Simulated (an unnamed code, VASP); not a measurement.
## CsBr: VASP beside the unnamed code

Contents of INCAR:

```
SYSTEM = CsBr
PREC = Accurate ; ENCUT = 520
EDIFF = 1E-6 ; ISMEAR = 0
SIGMA = 0.02 ; LREAL = .FALSE.
LASPH = .TRUE. ; NELM = 100
ALGO = Fast ; ISIF = 2
LWAVE = .FALSE. ; LCHARG = .FALSE.
GGA = PS ; NBANDS = 15
```

File KPOINTS:

```
regular mesh
0
G
  6 6 6
  0 0 0
```

File POSCAR:

```
CsBr
1.0
    4.1348327800      0.0000000000      0.0000000000
    0.0000000000      4.1348327800      0.0000000000
    0.0000000000      0.0000000000      4.1348327800
Cs Br
1 1
Direct
    0.0000000000      0.0000000000      0.0000000000
    0.5000000000      0.5000000000      0.5000000000
```

Input for the unnamed code:

```yaml
crystal:
  lattice:
    - [4.13483278, 0.0, 0.0]
    - [0.0, 4.13483278, 0.0]
    - [0.0, 0.0, 4.13483278]
  atoms:
    - { symbol: Cs, position: [0.0, 0.0, 0.0] }
    - { symbol: Br, position: [0.5, 0.5, 0.5] }
basis:
  ecutwfc: 420
kpoints:
  mp_grid: { grid: [6, 6, 6] }
hamiltonian:
  xc: pbesol
scf:
  occupations: { method: gaussian, width: 0.02 }
output:
  forces: true
  stress: true
  eigenvalues: true
```

Alike in both runs: task single point; functional PBEsol; k mesh 6 × 6 × 6; occupations gaussian, width 0.02 eV; no spin polarisation.

|  | VASP | unnamed code |
| --- | --- | --- |
| version | VASP 6.6.1 | unnamed code |
| potentials or method | VASP PAW PBE potentials, release 64 (Cs_sv, Br) | scalar-relativistic, plane waves, PAW |
| plane-wave cutoff (eV) | 520 | 420 |
| valence electrons in the cell | 16 | 16 |

```tsv
	VASP	unnamed code	unnamed code less VASP
gap on the k mesh at the Fermi level (eV)	4.61	4.63	+0.019
least direct gap on the mesh (eV)	4.61	4.63	+0.019
pressure (GPa)	1.6	1.5	-0.11
```

Caveats: the PAW data sets were made with another functional, which shifts forces and pressure a little (VASP); spin-orbit coupling is left out, which moves the levels of the heavy elements. A k mesh can miss the band edges.

How long it took:

- unnamed code: 3 s of wall time on 1 thread (processor not recorded), started by `dft run input.yaml --threads 1 --pin off --max-ram 1331MiB --backend cpu --events-out ev --progress --plain --runs-dir out`.

Each time is that of a single run on a host shared with other jobs, which can slow it. A time includes anything else that the run computed. The unnamed code was a development build. These times show the scale of the cost.
